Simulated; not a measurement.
# What a change of settings does to a run on CdTe

The cell is the one relaxed in the Materials Project (mp-2388), not relaxed further here; entries there can be hypothetical. The listed cell was then made from it by scaling, straining or moving an atom.

First run: DFT, r2SCAN, PAW with the program's default frozen-core files, scalar-relativistic.

Command: `dft run input.yaml --threads 1 --pin off --max-ram 2048MiB --backend cpu --events-out ev --progress --plain --runs-dir out` The run took 59 s on 1 thread of Arm Neoverse V2 (shared host), peak memory 0.66 GiB.

```yaml
crystal:
  lattice:
    - [0.0, 3.066564, 3.066564]
    - [3.066564, 0.0, 3.066564]
    - [3.066564, 3.066564, 0.0]
  atoms:
    - { symbol: Cd, position: [0.0, 0.0, 0.0276703829] }
    - { symbol: Te, position: [0.5, 0.5, 0.5] }
kpoints:
  mp_grid: { grid: [10, 10, 10] }
scf:
  occupations: { method: fermi_dirac, width: 0.03 }
hamiltonian:
  xc: r2scan
  pseudopotentials: { kind: paw }
output:
  forces: true
  stress: true
  eigenvalues: true
  efg: { contact_densities: true }
  write_density: true
  write_potential: true
  elf: true
  volumetric_format: npy
```

Result: converged; pressure -1.03 GPa; largest force 0.102 eV/Å; no gap on the k mesh; 7 SCF iterations.

Spin–orbit coupling is left out, though it moves levels of the heavy atoms by tenths of an eV or more.

A second input differs as follows:

```diff
@@ -11,7 +11,9 @@
 scf:
   occupations: { method: fermi_dirac, width: 0.03 }
+  max_iter: 50
 hamiltonian:
   xc: r2scan
   pseudopotentials: { kind: paw }
+  hubbard: { sites: [{ species: Cd, l: f, u_eff: 4.0 }] }
 output:
   forces: true
@@ -19,7 +21,3 @@
   eigenvalues: true
   efg: { contact_densities: true }
-  write_density: true
-  write_potential: true
-  elf: true
-  volumetric_format: npy
```

Q: What is wrong with it, and what does the program do?

A: The fault is a U on a shell that isn't there. The run refused before any iteration. The log ends:
```
Error: inconsistent input (hamiltonian.hubbard.sites[].l, hamiltonian.hubbard.sites[].shell): the file of Cd doesn't list 4f, and it can't be added: PBE doesn't bind the shell 4f of the free atom, whose level lies at +1.10 eV. Type an atom or ion with it (hamiltonian.pseudopotentials.projection_atoms), take another file or name another shell
```
